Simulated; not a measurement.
Space group I4/mmm (No. 139). a = 2.955 Å, b = 2.955 Å, c = 8.651 Å, α = 90.00°, β = 90.00°, γ = 90.00°
| atom | site | symmetry | x | y | z |
| --- | --- | --- | --- | --- | --- |
| Al | 2a | 4/mmm | 0.0000 | 0.0000 | 0.0000 |
| Cr | 4e | 4mm | 0.0000 | 0.0000 | 0.3155 |

Equation of state of this AlCr2 structure (not necessarily the ground state), with shape and atoms relaxed at each volume where symmetry leaves them free. It has no gap at any of these volumes. Level of theory: DFT PBE, scalar-relativistic, plane waves, PAW.

Plane waves to 420 eV, a k mesh through Γ of 20×20×20 on the computed 3-atom cell and Gaussian smearing (0.10 eV); no spin polarisation.

```tsv
V (Å³/atom)	E − E(largest V) (meV/atom)	P (GPa)
11.081	68.57	30.83
11.458	7.57	21.22
11.836	-32.46	13.01
12.214	-54.60	6.00
12.592	-61.44	0.00
12.969	-55.21	-5.13
13.347	-37.80	-9.50
13.851	0.00	-14.35
```

Question: Fit a third-order Birch–Murnaghan equation to E(V).

Answer: V0 = 12.59 Å³/atom, B0 = 184 GPa, B0' = 4.2.

Spin polarisation was left out, and a magnetic state may lie lower.

Wall time of the runs with 3 atoms in the input, where recorded: PBE fixed-volume relaxation (7 runs), 72 to 83 s each; PBE cell relaxation, 2.1 min. They ran on one thread of Arm Neoverse V2. Each time covers all that its run computed. The hosts were shared, so the times are rough. The program was a development build.
